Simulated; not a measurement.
Crystal: NbC (Niobocarbide).

```
Nb C
1.0
     0.00000    2.23455    2.23455
     2.23455    0.00000    2.23455
     2.23455    2.23455    0.00000
Nb C
1 1
Direct
  0.00000 0.00000 0.00000
  0.50000 0.50000 0.50000
```

| Property | Result |
| --- | --- |
| Program | unnamed code |
| Task | single point |
| Functional | PBE |
| Potentials or basis | all-electron LAPW, scalar-relativistic |
| Cutoff | 288 eV (chosen from the basis error) |
| Basis error allowed | 0.001 eV/atom |
| k mesh | 10 × 10 × 10 |
| Occupations | fermi-dirac, width 0.05 eV |
| Spin | no spin polarisation |

On this cell: pressure 3.2 GPa; largest force zero by symmetry; band gap on the k mesh none (metal or under the smearing width).

The same run follows on a disturbed copy (atoms moved at random, drawn with an rms of 0.05 Å):

```
Nb C
1.0
     0.00000    2.23455    2.23455
     2.23455    0.00000    2.23455
     2.23455    2.23455    0.00000
Nb C
1 1
Direct
  0.99574 0.00033 0.00776
  0.50918 0.51646 0.48787
```

What changes?

The energy (extrapolated to zero smearing) moves by +13.1 meV/atom; pressure 3.8 GPa; largest force 0.770 eV/Å; band gap on the k mesh none (metal or under the smearing width).

Forces in eV/Å, atoms in the order of the input:
```
Nb  -0.092 -0.158  0.748
C    0.092  0.158 -0.748
```

Stress tensor (GPa, compression positive):
```
 3.17 -0.01  0.00
-0.01  3.23  0.00
 0.00  0.00  4.94
```

Run times: of two timed runs behind this (PBE single point; inputs of 2 atoms), the shorter took 9.1 s of wall time and the longer 2.2 min, on one thread of Arm Neoverse V1. Launch command: `dft run input.yaml --threads 1 --pin off --max-ram 3072MiB --backend cpu --events-out ev --progress --plain --runs-dir out`. The hosts were shared, so the times are rough. The program was a development build.
